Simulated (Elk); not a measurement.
## Run record: ground state of LiBr (Fm-3m)

Method: LDA, all-electron APW+lo in Elk 11.2.3 with local patches, scalar-relativistic.

The structure is one entry of a database and needn't be the stable phase.

The species files are Elk's own with the sphere radii set to Li 1.8, Br 2.4 bohr.

Launched as:

```sh
OMP_NUM_THREADS=1 elk
```

elk.in:

```
tasks
  0

xctype
  3

rgkmax
  7.5

gmaxvr
  14.0

lmaxapw
  9

lmaxo
  7

lmaxi
  2

nrmtscf
  1.5

lradstp
  4

nempty
  5

epspot
  1e-06

epsengy
  0.0001

maxscl
  150

swidth
  0.001

nxlo
  0

sppath
  './'

avec
  0.00000000000 5.19797516470 5.19797516470
  5.19797516470 0.00000000000 5.19797516470
  5.19797516470 5.19797516470 0.00000000000

atoms
  2
  'Li.in'
  1
  0.000000000000 0.000000000000 0.000000000000   0.000 0.000 0.000
  'Br.in'
  1
  0.500000000000 0.500000000000 0.500000000000   0.000 0.000 0.000

ngridk
  8 8 8
```

Output (shortened where marked):

```
| Elk code version 11.2.3 |

All units are atomic (Hartree, Bohr, etc.)

| Ground-state run starting from atomic densities |

Lattice vectors :
   0.000000000       5.197975165       5.197975165
   5.197975165       0.000000000       5.197975165
   5.197975165       5.197975165       0.000000000

Reciprocal lattice vectors :
 -0.6043877768      0.6043877768      0.6043877768
  0.6043877768     -0.6043877768      0.6043877768
  0.6043877768      0.6043877768     -0.6043877768

Unit cell volume      :    280.8876186
Brillouin zone volume :   0.8830941522

Muffin-tin inner radius fraction :   0.1000000000E-01

Nuclei treated as point charges

Species : 1 (Li)
 parameters loaded from : Li.in
 name : lithium
 nuclear charge    :   -3.000000000
 electronic charge :    3.000000000
 atomic mass :    12652.66898
 muffin-tin radius :    1.800000000
 number of radial points in muffin-tin :    449
 inner part over the whole radius :   0.8971298512E-02
 number on inner part of muffin-tin    :    305
 approximate nuclear radius :   0.4000070961E-04
 number of mesh points to nuclear radius :    122
 atomic positions (lattice), magnetic fields (Cartesian) :
[... 121 lines left out ...]
 total calculated charge     :    37.99996919
 total charge                :    38.00000000
 error                       :   0.3080856681E-04

[... loops left out ...]

| Loop number : 14 |

Energies :
 Fermi                       :     0.44933320970327E-01
 sum of occupied eigenvalues :     -1516.4548018699
 electron kinetic            :      2675.6569787345
 core electron kinetic       :      2430.8630312380
 Coulomb                     :     -5195.8141495927
 Coulomb potential           :     -4071.9174193814
 nuclear-nuclear             :     -283.11811405696
 electron-nuclear            :     -5757.0867686529
 Hartree                     :      844.39073311711
 Madelung                    :     -3159.8554399020
 xc potential                :     -120.19436122303
 exchange                    :     -87.383287325078
 correlation                 :     -3.3540140092228
 electron entropic           :    -0.21868088527591E-11
 total energy                :     -2610.8944721925

Density of states at Fermi energy :   0.9999854934E-07
 (states/Hartree/unit cell)

Estimated indirect band gap :   0.1708353158
 from k-point 1 to k-point 1
Estimated direct band gap   :   0.1708353158
 at k-point 1

Charges :
 core                        :    18.00000000
 valence                     :    20.00000000
 interstitial                :    2.379129048
 muffin-tins (core leakage)
  species : 1 (Li)
   atom 1                    :    2.088933402     (   0.000000000    )
  species : 2 (Br)
   atom 1                    :    33.53193755     (  0.2248913072E-04)
 total in muffin-tins        :    35.62087095
 total calculated charge     :    37.99996621
 total charge                :    38.00000000
 error                       :   0.3379090630E-04

| Self-consistent loop stopped |

Wrote STATE.OUT
```

Self-consistency was reached.

Keep in mind: no spin-orbit coupling on heavy atoms; settings unsound, results are not properties of the crystal.

It took 12 s on 1 thread of AMD EPYC 7R43 64-Core Processor (Zen 3), with other jobs on the host, peak memory 0.07 GiB.
